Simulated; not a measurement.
# SnSb: what the smearing changes

One table from this session's results is given with a row withheld; the runs are named, their logs left out.

Program: an electronic-structure code. Level of theory: DFT, PBE, all-electron LAPW, scalar-relativistic. These are calculated values, not measurements.

4 further runs of the same task are left out: 4 that didn't finish. Runs told in other sessions of the task aren't counted.

## The structure to begin with

Symmetry: R-3m, No. 166, trigonal system. The conventional cell has a = 4.307 Å, b = 4.307 Å, c = 10.721 Å, α = 90.00°, β = 90.00°, γ = 120.00°. Sn (site symmetry -3m) has 6 Sb at 3.06 Å in its first shell of neighbours. Sb (site symmetry -3m) has 6 Sn at 3.06 Å in its first shell of neighbours.

Coordinates:

```cif
data_structure
_symmetry_space_group_name_H-M 'R-3m:H'
_symmetry_Int_Tables_number 166
_cell_length_a 4.3068
_cell_length_b 4.3068
_cell_length_c 10.7212
_cell_angle_alpha 90.000
_cell_angle_beta 90.000
_cell_angle_gamma 120.000
_cell_volume 172.22
loop_
_atom_site_label
_atom_site_type_symbol
_atom_site_symmetry_multiplicity
_atom_site_Wyckoff_symbol
_atom_site_fract_x
_atom_site_fract_y
_atom_site_fract_z
_atom_site_occupancy
Sn1 Sn 3 a 0.00000 0.00000 0.00000 1
Sb1 Sb 3 b 0.33333 0.66667 0.16667 1
```

The file gives the conventional cell by its symmetry; the runs use the cell typed in the input.

The cell comes from a crystallographic database entry that wasn't checked; take it as a given geometry, which may be far from equilibrium.

Atoms are numbered in the order of the input: Sn1, Sb2.

Set-up of the first run:

input.yaml

```yaml
crystal:
  lattice:
    - [2.153413929, 1.2432741116, 3.5737475825]
    - [-2.153413929, 1.2432741116, 3.5737475825]
    - [0.0, -2.4865482231, 3.5737475825]
  atoms:
    - { symbol: Sn, position: [0.0, 0.0, 0.0] }
    - { symbol: Sb, position: [0.5, 0.5, 0.5] }
kpoints:
  mp_grid: { grid: [12, 12, 12] }
scf:
  occupations: { method: methfessel_paxton, width: 0.2 }
hamiltonian:
  xc: pbe
  pseudopotentials: { kind: all_electron, lapw: { basis_error: 0.0005 } }
output:
  forces: true
  stress: true
  eigenvalues: true
```

On the command line:

```console
$ dft run input.yaml --threads 1 --pin off --max-ram 2048MiB --backend cpu --events-out ev --progress --plain --runs-dir out
```

Among the steps run: With Methfessel–Paxton smearing of 0.2 eV; With Gaussian smearing of 0.05 eV; With Fermi–Dirac smearing of 0.28 eV; With Gaussian smearing of 0.2 eV; With tetrahedron filling.

One table of the session follows, with a row left open; its other results are not shown here.

It belongs to the step «The sweep in one table». 

| smearing | energy from the first row (meV/atom) |
| --- | --- |
| Methfessel–Paxton smearing of 0.2 eV | 0.00 |
| Gaussian smearing of 0.05 eV | 0.31 |
| Fermi–Dirac smearing of 0.28 eV | 0.31 |
| Gaussian smearing of 0.2 eV | -0.04 |
| tetrahedron filling | ? |

**Question.** Estimate the row for tetrahedron filling.

The run gave: energy from the first row (meV/atom): 0.74. In the column «energy from the first row (meV/atom)» it is the highest.

Energies are those extrapolated to zero smearing.

Limits of these values: Warnings in the runs' records: band table not solved further, tetrahedron derivatives may miss energy slope.

Cost: 5 timed runs behind this (inputs of 2 atoms) took 56 to 65 s of wall time each (median 60 s), on one thread of Intel Xeon Platinum 8175M (Skylake/Cascade Lake). The hosts were shared, so the times are rough. The program was a development build.
